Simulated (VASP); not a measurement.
TiPd under changes of volume

One of the cells (14.961 Å³/atom); the others are scaled copies at fixed shape and fractional positions:

```
CELL_PARAMETERS angstrom
3.10457 0.00000 0.00000
0.00000 3.10457 0.00000
0.00000 0.00000 3.10457
ATOMIC_POSITIONS crystal
Pd 0.00000 0.00000 0.00000
Ti 0.50000 0.50000 0.50000
```

- Program: VASP 6.6.1
- Functional: LDA
- Potentials or basis: VASP PAW LDA potentials, release 64 (Pd, Ti_sv)
- Cutoff: 520 eV
- k mesh: 8 × 8 × 8
- Occupations: fermi-dirac, width 0.05 eV
- Spin: no spin polarisation

```tsv
volume (Å³/atom)	energy over the lowest point (meV/atom)	pressure (GPa)
14.363	14.93	8.2
14.662	3.65	3.9
14.961	0.00	0.0
15.261	?	?
15.560	12.58	-6.6
```

**Question.** What does the run at 15.261 Å³/atom give?

**Answer.** Energy over the lowest point 3.22 meV/atom; pressure -3.5 GPa.

Worked out: A Birch-Murnaghan fit of order 2 (a polynomial in V^(-2/3)) to the other rows has its minimum at 14.97 Å³/atom with B0 = V·E''(V) = 183 GPa. It gives 3.18 meV/atom at 15.261 Å³/atom, against the run's 3.22, and -dE/dV = -3.4 GPa, against -3.5.

Energies are extrapolated to zero smearing.

Cost: 5 timed runs behind this (LDA equation of state; inputs of 2 atoms) needed 10 to 12 s of wall time each (median 11 s), on one MPI rank of Intel Xeon 6975P-C (Granite Rapids). Launch command: `mpirun -np 1 vasp_std > vasp.out`. The hosts were shared with other jobs.
